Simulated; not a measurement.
ZrOs, one cell by several methods

```
Zr Os
1.0
     3.26300    0.00000    0.00000
     0.00000    3.26300    0.00000
     0.00000    0.00000    3.26300
Zr Os
1 1
Cartesian
  1.6315 1.6315 1.6315
  0.0000 0.0000 0.0000
```

Atoms are numbered in the order listed.

The cell is COD entry 1523503, as deposited and not checked against the literature; nothing was relaxed.

Spin–orbit coupling is left out, though it moves levels of the heavy atoms by tenths of an eV or more.

Methods: DFT, PBE, PAW with the program's default frozen-core files, scalar-relativistic; DFT, PBE, all-electron PAW with datasets made for the crystal, scalar-relativistic; DFT, PBE, all-electron LAPW, scalar-relativistic.

For PAW: a Γ-centred 13×13×13 k mesh, Fermi–Dirac smearing of 0.03 eV, cutoff 420 eV, no spin polarisation. The crystal-made all-electron datasets (AE datasets) take a cutoff of 460 eV at this cell. LAPW targets a basis error of 0.25 meV/atom. The runs share mesh, smearing and spin set-up. Plane-wave (PAW) pressures include the program's estimate of the Pulay term.

Stress and pressure are positive in compression.

Levels count from the Fermi level.

| quantity | PAW | AE datasets | LAPW |
| --- | --- | --- | --- |
| pressure (GPa) | 3.85 | 3.86 | 3.86 |
| highest filled level at R (eV) | -2.143 | -2.142 | -2.142 |
| lowest empty level at R (eV) | 0.616 | 0.617 | 0.617 |
| highest filled level at M (eV) | -3.318 | -3.317 | -3.317 |
| lowest empty level at M (eV) | 0.520 | 0.520 | 0.520 |
| highest filled level at Γ (eV) | -1.595 | -1.595 | -1.595 |
| lowest empty level at Γ (eV) | 2.148 | 2.149 | 2.149 |

PAW's pressure differs from the LAPW value by about 0.01 GPa or less.

Timing: 3 timed runs behind this (inputs of 2 atoms) needed 12 to 34 s of wall time each, on one thread of Intel Xeon 6975P-C (Granite Rapids). Launch command: `dft run input.yaml --threads 1 --pin off --max-ram 2048MiB --backend cpu --events-out ev --progress --plain --runs-dir out`. The hosts were shared with other jobs. The program was a development build.
